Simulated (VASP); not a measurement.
# Ge2Pt: relaxation of cell and atoms with PBE

Ge2Pt:

```xyz
6
Lattice="5.8026 0.0000 0.0000 0.0000 6.2804 0.0000 0.0000 0.0000 3.0111" Properties=species:S:1:pos:R:3 pbc="T T T"
Ge    0.9843    3.9442    0.0000
Ge    4.8183    2.3362    0.0000
Ge    1.9170    0.8040    1.5056
Ge    3.8856    5.4764    1.5056
Pt    0.0000    0.0000    0.0000
Pt    2.9013    3.1402    1.5056
```

- Program: VASP 6.6.1
- Task: relaxation of cell and atoms
- Functional: PBE
- Potentials or basis: VASP PAW PBE potentials, release 64 (Ge_d, Pt)
- Cutoff: 520 eV
- k mesh: 5 × 5 × 10
- Occupations: gaussian, width 0.1 eV
- Spin: no spin polarisation
- Further INCAR settings: ALGO = Normal; EDIFF = 1e-07; IBRION = 2; POTIM = 0.3; EDIFFG = -0.005; NSW = 60; ISIF = 3

```json
{
 "Relaxed volume": "18.30 Å³/atom",
 "Relaxed cell": "a = 5.803 Å, b = 6.282 Å, c = 3.012 Å, α = 90.00°, β = 90.00°, γ = 90.00°",
 "Space group after relaxing (to 0.05 Å)": "Pnnm (No. 58)",
 "Energy gained by relaxing": "0.0 meV/atom",
 "Ionic steps": "3",
 "Pressure after relaxing": "0.0 GPa",
 "Largest force after relaxing": "0.003 eV/Å",
 "Band gap on the k mesh": "none (metal or under the smearing width)"
}
```

Forces on the atoms (eV/Å):
```
Ge   0.001  0.003  0.000
Ge  -0.001 -0.003  0.000
Ge  -0.001  0.003  0.000
Ge   0.001 -0.003  0.000
Pt   0.000  0.000  0.000
Pt   0.000  0.000  0.000
```

Final structure:
```
CELL_PARAMETERS angstrom
5.80343 0.00000 0.00000
0.00000 6.28157 0.00000
0.00000 0.00000 3.01193
ATOMIC_POSITIONS crystal
Ge 0.16963 0.62803 0.00000
Ge 0.83037 0.37197 0.00000
Ge 0.33037 0.12803 0.50000
Ge 0.66963 0.87197 0.50000
Pt 0.00000 0.00000 0.00000
Pt 0.50000 0.50000 0.50000
```

Levels at points of the mesh, in eV from the Fermi level:
| k point | band 34 | band 35 | band 36 | band 37 | band 38 | band 39 | band 40 | band 41 | band 42 | band 43 |
| --- | --- | --- | --- | --- | --- | --- | --- | --- | --- | --- |
| (0.00, 0.00, 0.00) | -2.38 | -2.32 | -2.30 | -2.11 | -1.94 | 1.51 | 3.80 | 5.34 | 5.41 | 5.82 |
| (0.00, 0.00, 0.50) | -2.61 | -1.30 | -1.30 | -1.25 | -1.25 | -0.15 | -0.15 | 1.83 | 1.83 | 2.87 |

Run time: 3.2 min on 1 thread of Intel(R) Xeon(R) 6975P-C (Granite Rapids), on a shared host, peak memory 0.36 GiB.

Spin-orbit coupling is left out, which matters for the levels of Pt.
